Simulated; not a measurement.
Ge2Mo: the effect of functional

The system is Ge2Mo.

```
Mo Ge
1.0
    -1.68194    1.68194    4.14705
     1.68194   -1.68194    4.14705
     1.68194    1.68194   -4.14705
Mo Ge
1 2
Direct
  0.00000 0.00000 0.00000
  0.33833 0.33833 0.00000
  0.66167 0.66167 0.00000
```

The cell comes from a database or a generator and needn't be the stable form of this composition.

The cell isn't the ideal one: volume scaled by 1.04.

Alike in all runs:

| Quantity | Value |
| --- | --- |
| Program | unnamed code |
| Task | single point |
| Potentials or basis | built-in PAW |
| k mesh | 11 × 11 × 11 |
| Occupations | fermi-dirac, width 0.05 eV |
| Spin | no spin polarisation |

```csv
functional,cutoff,pressure (GPa),largest force (eV/Å)
LDA,420 eV (not typed: the program's choice for these potentials),?,?
PBEsol,420 eV (not typed: the program's choice for these potentials),-8.4,0.05
r2SCAN,500 eV (not typed: the program's choice for these potentials),-6.4,0.12
```

**Question.** What does the run with functional LDA give?

**Answer.** Pressure -11.7 GPa; largest force 0.12 eV/Å.

Caveats: the PAW data sets come from PBE, with cores solved anew for the run's functional, which leaves a small shift of forces and pressure.

Wall-clock times with 3 atoms in the input: PBEsol single point, 6.3 s; LDA single point, 8.8 s; r2SCAN single point, 13 s. They ran on one thread of Intel Xeon at 2.3 GHz. The times give a sense of scale, and aren't a controlled comparison. The hosts were shared, so the times are rough. The program was a development build.
